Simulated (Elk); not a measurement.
Runs of Elk 11.2.3 (patched build) on TiC. The structure is cubic, space group Fm-3m (No. 225). The conventional cell has a = 4.331 Å, b = 4.331 Å, c = 4.331 Å, α = 90.00°, β = 90.00°, γ = 90.00°. Ti (site symmetry m-3m) has 6 C at 2.17 Å as nearest neighbours. Around C (site symmetry m-3m) lie 6 Ti at 2.17 Å. The cell is a database's computed one.

```csv
task,level,potentials or basis,tasks,muffin-tin radii,gmaxvr,lmaxapw,nxlo,rgkmax,gap on the mesh (eV),V0 of scaled cells (Å³/atom),B0 (GPa)
single point,PBE,APW+lo converged,"[0, 33, 43, 53]","Ti 2.18, C 1.64 bohr",20,10,2,10,none,-,-
single point,PBEsol,APW+lo converged,"[0, 33, 43, 53]","C 1.64, Ti 2.18 bohr",20,10,2,10,none,-,-
equation of state,PBE,APW+lo converged,-,"Ti 2.18, C 1.64 bohr",20,10,2,10,-,(a),251
equation of state,PBEsol,APW+lo converged,-,"C 1.64, Ti 2.18 bohr",20,10,2,10,-,9.89,268
equation of state,LDA,APW+lo converged,-,"Ti 2.18, C 1.64 bohr",20,10,2,10,-,(b),283
```

Alike in all rows: no spin polarisation; cell as given; k mesh 11 × 11 × 11; smearing fermi-dirac 0.05 eV.

Task: Estimate the missing entries.

Result: (a) 10.17; (b) 9.68.

A k mesh can miss the band edges.

A gap of «none» marks a metal or a gap under the smearing width.

Not every run made on this cell is shown here.

Wall-clock times with 2 atoms in the input: PBEsol single point (2 runs), 26 s to 2.7 min each on 4 threads of Intel Xeon Platinum 8488C (Sapphire Rapids); PBE single point (2 runs), 31 s to 3.2 min each on 4 threads of Arm Neoverse V2; LDA equation of state, 5.9 min on 2 threads of Arm Neoverse V2. This isn't a like-for-like benchmark. The hosts were shared with other jobs.
